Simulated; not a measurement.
## Ba: competing structures

Theory: DFT PBE, scalar-relativistic, plane waves, PAW. Settings: cutoff 420 eV, Γ-centred meshes no coarser than 0.19 Å⁻¹ for metals and 0.3 Å⁻¹ for insulators (2π included), Gaussian smearing.

Temperature and zero-point effects are left out. Larger cells and other orderings weren't all tried, so the list isn't exhaustive. For metals, differences of a few meV/atom aren't resolved. No dispersion correction is applied, so the spacing between layers, chains or molecules is poorly fixed, and with it the volume and density (Ba R-3m). No run is spin-polarised.

```csv
#,started from,space group,atoms,V (Å³/atom),ΔE (meV/atom),gap on mesh (eV)
1,bcc type,Im-3m (No. 229),1,63.2,0,0.00
2,hcp type,P6_3/mmc (No. 194),2,63.6,14,0.00
3,database cell,Fm-3m (No. 225),1,63.9,17,0.00
4,samarium (9R) type,R-3m (No. 166),3,63.9,17,0.00
5,dhcp type,P6_3/mmc (No. 194),4,64.1,18,0.00
6,"sites of a reported F cell, changed",C2/m (No. 12),4,63.9,18,0.00
7,"sites of a reported Ga cell, changed",Fddd (No. 70),2,63.7,39,0.00
8,beta-tungsten (A15) type,Pm-3n (No. 223),8,64.3,46,0.00
9,a random cell,P6_422 (No. 181),3,63.9,47,0.00
10,omega type,P6/mmm (No. 191),3,64.0,53,0.00
11,"lonsdaleite type, changed",P6_3/mmc (No. 194),4,63.9,105,0.00
12,sites of a reported Ga cell,Cmcm (No. 63),2,63.6,108,0.00
13,"alpha-gallium type, changed",Fmmm (No. 69),2,63.4,111,0.00
14,database cell,I4/mcm (No. 140),4,64.8,138,0.00
15,beta-tin type,I4_1/amd (No. 141),2,60.3,173,0.00
16,database cell,P6/mmm (No. 191),1,62.3,175,0.00
17,"sites of a reported C cell, changed",R-3m (No. 166),4,94.7,232,0.00
18,simple cubic type,Pm-3m (No. 221),1,61.5,304,0.00
19,"alpha-boron type, changed",R-3m (No. 166),12,75.4,496,0.00
20,"graphite type, changed",P6_3/mmc (No. 194),4,64.7,513,0.00
21,diamond type,Fd-3m (No. 227),2,56.6,953,0.00
```

The lowest structure: Space group Im-3m (No. 229), cubic, a = 5.018 Å. Around Ba lie 8 Ba at 4.35 Å and 6 Ba at 5.02 Å.

```cif
data_structure
_symmetry_space_group_name_H-M 'Im-3m'
_symmetry_Int_Tables_number 229
_cell_length_a 5.0181
_cell_length_b 5.0181
_cell_length_c 5.0181
_cell_angle_alpha 90.000
_cell_angle_beta 90.000
_cell_angle_gamma 90.000
_cell_volume 126.36
loop_
_atom_site_label
_atom_site_type_symbol
_atom_site_symmetry_multiplicity
_atom_site_Wyckoff_symbol
_atom_site_fract_x
_atom_site_fract_y
_atom_site_fract_z
_atom_site_occupancy
Ba1 Ba 2 a 0.00000 0.00000 0.00000 1
```

The second: Space group P6_3/mmc (No. 194), hexagonal, a = 4.469 Å, c = 7.352 Å. Ba is coordinated by 12 Ba at 4.47–4.49 Å.

Which structure would take over first under pressure, if all were incompressible?

Number 15, I4_1/amd (No. 141), has the least ΔE/ΔV: 173 meV/atom over 63.18 − 60.27 Å³/atom, about 9.5 GPa. This crude estimate ignores compression.

Timing: 46 of the runs behind this (PBE cell relaxation) took 1.4 s to 17 min of wall time each (median 52 s), on 1 to 4 threads of various Arm Neoverse and Intel Xeon processors (where recorded). Some hosts were shared, and the program was a development build.
